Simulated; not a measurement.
Debugging an equation of state with a fit of CuPd, space group R-3m (Python API).

The script, `cupd_eos.py`:
```python
"""Equation of state of CuPd."""

import dft as az
import numpy as np
from pymatgen.analysis.eos import EOS

VECTORS = np.array([
    [1.354577, 0.782065, 4.218955],
    [-1.354577, 0.782065, 4.218955],
    [0.0, -1.56413, 4.218955],
])
SITES = [
    ("Cu", (0.0, 0.0, 0.0)),
    ("Pd", (0.5, 0.5, 0.5)),
]


def make_crystal(cell):
    crystal = az.Crystal(lattice=az.Lattice.of(cell))
    for symbol, position in SITES:
        crystal = crystal.atom(symbol, position)
    return crystal


def main() -> None:
    # scale the volume, keep shape and fractions
    volumes, energies = [], []
    for scale in np.linspace(0.94, 1.06, 7):
        cell = VECTORS * scale ** (1 / 3)
        model = make_crystal(cell).calculation()
        model = model.scf(tolerance=1e-10)
        model = model.occupations("cold")
        model = model.functional("PBEsol")
        model = model.basis(35 * az.Ry)
        model = model.pseudopotentials("paw")
        model = model.kpoints(12, 12, 12)
        rep = model.run().report()
        volumes.append(abs(np.linalg.det(cell)) / len(SITES))
        energies.append(rep["free_energy_ev"] / len(SITES))
        print(f"V = {volumes[-1]:8.4f} A^3/atom  F = {energies[-1]:.5f} eV/atom")

    for form in ["pourier_tarantola", "murnaghan"]:
        fit = EOS(eos_name=form).fit(volumes, energies)
        print(f"{form:18s} V0 {fit.v0:8.4f} A^3/atom  B0 {fit.b0_GPa:7.1f} GPa  B1 {fit.b1:5.2f}")


if __name__ == "__main__":
    main()
```

```console
$ python cupd_eos.py
Traceback (most recent call last):
  File "cupd_eos.py", line 48, in <module>
    main()
    ~~~~^^
  File "cupd_eos.py", line 37, in main
    rep = model.run().report()
TypeError: 'dict' object is not callable
$ echo $?
1
```

Why does it end like this?

The fault: report is a dict, not a method. The correction:

```diff
--- before
+++ after
@@ -36,3 +36,3 @@
         model = model.kpoints(12, 12, 12)
-        rep = model.run().report()
+        rep = model.run().report
         volumes.append(abs(np.linalg.det(cell)) / len(SITES))
```

With that change:

```console
$ python cupd_eos.py
V =  12.6038 A^3/atom  F = -6747.78466 eV/atom
V =  12.8719 A^3/atom  F = -6747.79421 eV/atom
V =  13.1401 A^3/atom  F = -6747.79665 eV/atom
V =  13.4083 A^3/atom  F = -6747.79280 eV/atom
V =  13.6764 A^3/atom  F = -6747.78343 eV/atom
V =  13.9446 A^3/atom  F = -6747.76922 eV/atom
V =  14.2128 A^3/atom  F = -6747.75077 eV/atom
pourier_tarantola  V0  13.1048 A^3/atom  B0   186.2 GPa  B1  5.12
murnaghan          V0  13.1038 A^3/atom  B0   185.9 GPa  B1  5.43
```

Caveats:
- Total energies depend on the potentials; only differences at equal settings carry meaning.
- Shape and fractional positions are held along the curve, so the bulk modulus is an upper value where they are free to relax.
- The mesh is modest for a metal, so energies can be off by several to tens of meV an atom and pressures by half a GPa or more; differences at equal mesh fare better.
- The structure comes from a database of computed cells and needn't be a stable or known phase.
- Wall time of the script: 54 s on 1 thread of Arm Neoverse V1, with other jobs on the host, peak memory 0.54 GiB.
